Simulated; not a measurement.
Level of theory: DFT PBE, scalar-relativistic, plane waves, PAW.

Structure of ZrGeTe:

```xyz
6
Lattice="3.8039 0.0000 0.0000 0.0000 3.8039 0.0000 0.0000 0.0000 9.4751" Properties=species:S:1:pos:R:3 pbc="T T T"
Zr    0.0000    1.9020    2.1656
Zr    1.9020    0.0000    7.3095
Ge    0.0000    0.0000    0.0000
Ge    1.9020    1.9020    0.0000
Te    0.0000    1.9020    6.0623
Te    1.9020    0.0000    3.4128
```

Plane waves to 420 eV, a k mesh through Γ of 10×10×4 on the computed 6-atom cell and Gaussian smearing (0.10 eV); no spin polarisation.

Levels along Γ–X–M–Γ–Z–R–A–Z | X–R | M–A, in eV from the Fermi level, sorted by energy at each point. Points in fractions of the primitive reciprocal vectors: Γ (0.000 0.000 0.000), X (0.000 0.500 0.000), M (0.500 0.500 0.000), Z (0.000 0.000 0.500), R (0.000 0.500 0.500), A (0.500 0.500 0.500).
| point | k (1/Å, with 2π) | band 39 | band 40 | band 41 | band 42 | band 43 | band 44 | band 45 |
| --- | --- | --- | --- | --- | --- | --- | --- | --- |
| Γ | 0.000 | -1.72 | -1.19 | -1.19 | -0.88 | 0.12 | 1.04 | 1.45 |
| - | 0.118 | -1.75 | -1.23 | -1.21 | -0.80 | 0.33 | 1.10 | 1.25 |
| - | 0.236 | -1.69 | -1.34 | -1.20 | -0.66 | 0.84 | 1.00 | 1.20 |
| - | 0.354 | -1.51 | -1.44 | -1.17 | -0.58 | 0.85 | 1.08 | 1.25 |
| - | 0.472 | -1.71 | -1.22 | -1.16 | -0.65 | 0.73 | 0.92 | 1.38 |
| - | 0.590 | -1.40 | -1.33 | -1.10 | -0.67 | 0.54 | 0.76 | 1.66 |
| - | 0.708 | -1.63 | -1.52 | -0.84 | -0.34 | 0.18 | 0.45 | 2.13 |
| X | 0.826 | -1.82 | -1.82 | -0.32 | -0.32 | 0.05 | 0.05 | 2.38 |
| - | 0.944 | -1.83 | -1.83 | -0.89 | -0.89 | 0.50 | 0.50 | 2.35 |
| - | 1.062 | -1.90 | -1.90 | -1.62 | -1.62 | 0.96 | 0.96 | 2.20 |
| - | 1.180 | -2.24 | -2.24 | -1.80 | -1.80 | 1.30 | 1.30 | 2.17 |
| - | 1.298 | -2.45 | -2.45 | -1.80 | -1.80 | 1.59 | 1.59 | 2.29 |
| - | 1.416 | -2.64 | -2.64 | -1.79 | -1.79 | 1.86 | 1.86 | 2.46 |
| - | 1.534 | -2.77 | -2.77 | -1.78 | -1.78 | 2.04 | 2.04 | 2.62 |
| M | 1.652 | -2.82 | -2.82 | -1.78 | -1.78 | 2.08 | 2.08 | 2.71 |
| - | 1.819 | -2.82 | -2.65 | -1.80 | -1.75 | 1.98 | 2.01 | 2.40 |
| - | 1.986 | -2.73 | -2.44 | -1.66 | -1.64 | 1.58 | 1.69 | 1.84 |
| - | 2.152 | -2.47 | -1.50 | -1.48 | -1.21 | 0.99 | 1.24 | 1.34 |
| - | 2.319 | -2.19 | -1.29 | -0.71 | -0.05 | 0.52 | 0.54 | 1.24 |
| - | 2.486 | -2.08 | -1.12 | -0.60 | -0.35 | 0.63 | 0.67 | 1.43 |
| - | 2.653 | -1.47 | -1.35 | -1.11 | -0.76 | 0.53 | 1.01 | 1.08 |
| Γ | 2.820 | -1.72 | -1.19 | -1.19 | -0.88 | 0.12 | 1.04 | 1.45 |
| - | 2.867 | -1.74 | -1.17 | -1.17 | -0.91 | 0.13 | 1.03 | 1.45 |
| - | 2.914 | -1.79 | -1.13 | -1.13 | -1.00 | 0.14 | 1.01 | 1.45 |
| - | 2.962 | -1.84 | -1.15 | -1.07 | -1.07 | 0.16 | 1.00 | 1.45 |
| - | 3.009 | -1.87 | -1.36 | -1.02 | -1.02 | 0.18 | 1.01 | 1.45 |
| - | 3.057 | -1.88 | -1.62 | -0.97 | -0.97 | 0.20 | 1.04 | 1.45 |
| - | 3.104 | -1.91 | -1.88 | -0.94 | -0.94 | 0.22 | 1.08 | 1.45 |
| Z | 3.151 | -2.01 | -1.88 | -0.93 | -0.93 | 0.23 | 1.11 | 1.45 |
| - | 3.269 | -2.01 | -1.59 | -1.01 | -0.96 | 0.44 | 0.94 | 1.27 |
| - | 3.387 | -1.95 | -1.31 | -1.21 | -0.87 | 0.61 | 0.90 | 1.02 |
| - | 3.505 | -1.80 | -1.45 | -1.07 | -0.64 | 0.26 | 0.85 | 1.38 |
| - | 3.623 | -1.59 | -1.59 | -0.82 | -0.31 | -0.07 | 0.73 | 1.82 |
| - | 3.741 | -1.41 | -1.24 | -0.55 | -0.37 | 0.02 | 0.58 | 1.97 |
| - | 3.859 | -1.22 | -0.75 | -0.75 | -0.16 | 0.20 | 0.25 | 2.08 |
| R | 3.977 | -1.01 | -1.01 | -0.23 | -0.23 | 0.12 | 0.12 | 2.29 |
| - | 4.095 | -1.15 | -1.15 | -0.65 | -0.65 | 0.40 | 0.40 | 2.07 |
| - | 4.213 | -1.72 | -1.72 | -1.08 | -1.08 | 0.58 | 0.58 | 2.12 |
| - | 4.331 | -2.33 | -2.33 | -1.41 | -1.41 | 0.73 | 0.73 | 2.32 |
| - | 4.449 | -2.41 | -2.41 | -1.68 | -1.68 | 0.94 | 0.94 | 2.38 |
| - | 4.567 | -2.42 | -2.42 | -1.82 | -1.82 | 1.09 | 1.09 | 2.42 |
| - | 4.685 | -2.47 | -2.47 | -1.81 | -1.81 | 1.09 | 1.09 | 2.60 |
| A | 4.803 | -2.49 | -2.49 | -1.78 | -1.78 | 1.05 | 1.05 | 2.71 |
| - | 4.970 | -2.53 | -2.39 | -1.91 | -1.75 | 1.07 | 1.17 | 2.48 |
| - | 5.137 | -2.96 | -2.09 | -1.83 | -1.66 | 1.04 | 1.27 | 2.04 |
| - | 5.304 | -2.18 | -1.61 | -1.53 | -1.43 | 1.23 | 1.23 | 1.52 |
| - | 5.471 | -1.72 | -1.42 | -1.40 | -0.42 | 0.87 | 1.08 | 1.72 |
| - | 5.637 | -1.59 | -1.37 | -1.23 | -0.03 | 0.37 | 0.92 | 1.48 |
| - | 5.804 | -1.74 | -1.53 | -1.05 | -0.85 | 0.63 | 0.83 | 1.19 |
| Z | 5.971 | -2.01 | -1.88 | -0.93 | -0.93 | 0.23 | 1.11 | 1.45 |
| X | 5.971 | -1.82 | -1.82 | -0.32 | -0.32 | 0.05 | 0.05 | 2.38 |
| - | 6.018 | -1.72 | -1.72 | -0.31 | -0.31 | 0.05 | 0.05 | 2.39 |
| - | 6.066 | -1.54 | -1.54 | -0.30 | -0.30 | 0.06 | 0.06 | 2.41 |
| - | 6.113 | -1.37 | -1.37 | -0.28 | -0.28 | 0.07 | 0.07 | 2.43 |
| - | 6.160 | -1.22 | -1.22 | -0.26 | -0.26 | 0.08 | 0.08 | 2.42 |
| - | 6.208 | -1.10 | -1.10 | -0.25 | -0.25 | 0.10 | 0.10 | 2.35 |
| - | 6.255 | -1.03 | -1.03 | -0.23 | -0.23 | 0.11 | 0.11 | 2.30 |
| R | 6.303 | -1.01 | -1.01 | -0.23 | -0.23 | 0.12 | 0.12 | 2.29 |
| M | 6.303 | -2.82 | -2.82 | -1.78 | -1.78 | 2.08 | 2.08 | 2.71 |
| - | 6.350 | -2.81 | -2.81 | -1.78 | -1.78 | 2.00 | 2.00 | 2.71 |
| - | 6.397 | -2.77 | -2.77 | -1.78 | -1.78 | 1.81 | 1.81 | 2.71 |
| - | 6.445 | -2.70 | -2.70 | -1.78 | -1.78 | 1.59 | 1.59 | 2.71 |
| - | 6.492 | -2.63 | -2.63 | -1.78 | -1.78 | 1.37 | 1.37 | 2.71 |
| - | 6.539 | -2.56 | -2.56 | -1.78 | -1.78 | 1.20 | 1.20 | 2.71 |
| - | 6.587 | -2.51 | -2.51 | -1.78 | -1.78 | 1.08 | 1.08 | 2.71 |
| A | 6.634 | -2.49 | -2.49 | -1.78 | -1.78 | 1.05 | 1.05 | 2.71 |

Spin-orbit coupling is left out, which matters for the bands of heavy elements.

Cost: 1 run of about 2.7 core-minutes, on Arm Neoverse V1 (shared hosts).